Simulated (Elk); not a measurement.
**Deep levels in AgCl**

```xyz
4
Lattice="3.9269 0.0000 0.0000 0.0000 4.0030 0.0000 -0.5492 0.0000 5.5724" Properties=species:S:1:pos:R:3 pbc="T T T"
Ag    0.6029    1.0008    1.2152
Ag    2.7749    3.0023    4.3572
Cl    2.6347    3.0023    1.4631
Cl    0.7430    1.0008    4.1093
```

Atoms are numbered in the order listed.

The cell is the one relaxed in the Materials Project (mp-570687), not relaxed further here; entries there can be hypothetical.

The calculation used Elk 11.2.3 with local patches, DFT, PBE, all-electron APW+lo, Dirac cores, scalar-relativistic bands.

Sampling and basis: a Γ-centred 6×6×5 k mesh, Fermi–Dirac smearing of 0.0136 eV, R·Kmax = 8 on the mean sphere radius, lmax = 10, no spin polarisation; local orbitals for empty d or f shells were added to the species files; no run of a second program bears this one out, and levels, gaps and moments can depend on Elk's basis and start.

Levels are Kohn–Sham eigenvalues in eV below the valence-band top. Cores are solved by the Dirac equation on point nuclei, without Breit or QED terms; the bands are scalar-relativistic. These are initial-state values: measured binding energies are usually larger (except deep s levels of the heaviest atoms), while splittings and shifts carry over better.

Ag1 (sphere radius 2.60 bohr, 45.75 e inside): 1s 25310.9, 2s 3721.3, 2p1/2 3457.7, 2p3/2 3282.4, 3s 677.91, 3p1/2 573.08, 3p3/2 542.14, 3d3/2 356.61, 3d5/2 350.38
Cl3 (sphere radius 2.20 bohr, 15.63 e inside): 1s 2744.1, 2s 245.79, 2p1/2 185.85, 2p3/2 184.15

Problem. What are the spin–orbit splittings of the core shells of Ag1?

Solution. 2p 175.3 eV, 3p 30.9 eV, 3d 6.2 eV.

Shifts from these values (positive: deeper below the valence-band top) under changes of the run:

```
               change  Ag1 1s (eV)  Ag1 3d5/2 (eV)  Cl3 1s (eV)  Cl3 2p3/2 (eV)
volume scaled by 0.96        +0.11           +0.12        +0.15           +0.16
volume scaled by 0.99        +0.03           +0.03        +0.04           +0.04
volume scaled by 1.02        -0.05           -0.05        -0.07           -0.08
volume scaled by 1.06        -0.14           -0.15        -0.21           -0.22
volume scaled by 0.94        +0.17           +0.19        +0.23           +0.24
volume scaled by 0.98        +0.05           +0.06        +0.07           +0.08
volume scaled by 1.01        -0.03           -0.03        -0.04           -0.04
volume scaled by 1.04        -0.10           -0.11        -0.14           -0.15
```

Time and hardware: 9 timed runs behind this (inputs of 4 atoms) needed 78 s to 4 min of wall time each (median 2 min), on one thread of various AMD EPYC, Arm Neoverse and Intel Xeon processors. Launch command: `OMP_NUM_THREADS=1 elk`. The hosts were shared with other jobs.
